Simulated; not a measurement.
GaN:

```xyz
2
Lattice="0.0000 2.2535 2.2535 2.2535 0.0000 2.2535 2.2535 2.2535 0.0000" Properties=species:S:1:pos:R:3 pbc="T T T"
Ga    0.0000    0.0000    0.0000
N     1.1268    1.1268    1.1268
```

The cell is a database's computed one.

Base run:

```yaml
Program: an electronic-structure code
Functional: LDA
Potentials_or_basis: all-electron LAPW, scalar-relativistic
Cutoff: 422 eV
Density_cutoff: 1687 eV
Basis_error_allowed: 0.001 eV/atom
k_mesh: 10 × 10 × 10
Occupations: fermi-dirac, width 0.05 eV
Spin: no spin polarisation
```

Its results: band gap on the k mesh 1.74 eV, direct; pressure -6.3 GPa.

Question: After a change of settings the same cell gave: band gap on the k mesh 1.78 eV, direct; pressure 9.0 GPa. Which change was it?
A. functional from LDA to PBE; occupations from fermi-dirac, width 0.05 eV to gaussian, width 0.024 eV
B. functional from LDA to RPBE
C. functional from LDA to BLYP
D. functional from LDA to r2SCAN

Answer: B.

RPBE binds less tightly than LDA, so the same cell stands under more pressure.

Not every run made on this cell is shown here.

Timing: 8 timed runs behind this (inputs of 2 atoms) needed 13 s to 4.8 min of wall time each (median 26 s), on one thread of various Arm Neoverse and Intel Xeon processors. The hosts were shared with other jobs. The program was a development build.
